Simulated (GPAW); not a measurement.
The system is Ag.

```
Ag
1.0
    -1.65565    1.65565    1.65565
     1.65565   -1.65565    1.65565
     1.65565    1.65565   -1.65565
Ag
1
Direct
  0.00000 0.00000 0.00000
```

This isn't the form of Ag at room conditions, which is fcc.

```yaml
Program: GPAW 26.7.0
Task: relaxation of cell and atoms
Functional: PBEsol
Dispersion: D3(BJ)
Potentials_or_basis: PAW data sets generated in the run's folder for this functional
Cutoff: 600 eV
Basis: pw
k_mesh: 11 × 11 × 11
Occupations: fermi-dirac, width 0.05 eV
Spin: no spin polarisation
```

At the start: pressure -11.9 GPa; volume 18.15 Å³/atom.

How do energy, volume and symmetry change on relaxing?

Over 5 steps the energy falls by 89.2 meV/atom and the volume is 16.05 Å³/atom (-11.6 %); space group Im-3m (No. 229, to 0.05 Å).

The path:
```csv
step,energy change (eV),largest force (eV/Å),pressure (GPa),volume (Å³)
1,0.0000,0.0000,-11.92,18.15
2,-0.0626,0.0000,-7.41,17.13
3,-0.0872,0.0000,2.37,15.78
4,-0.0891,0.0000,-0.27,16.08
5,-0.0892,0.0000,-0.01,16.05
```

Final structure:
```
Ag
1.0
    -1.58898    1.58898    1.58898
     1.58898   -1.58898    1.58898
     1.58898    1.58898   -1.58898
Ag
1
Direct
  0.00000 0.00000 0.00000
```

Caveat: the real-space grid changes only in steps as the cell moves; pairwise dispersion overbinds metals, which lowers pressure and volume.

The PBEsol+D3(BJ) cell relaxation behind this took 39 s on one thread of Arm Neoverse V2. The host was shared, so the time is rough.
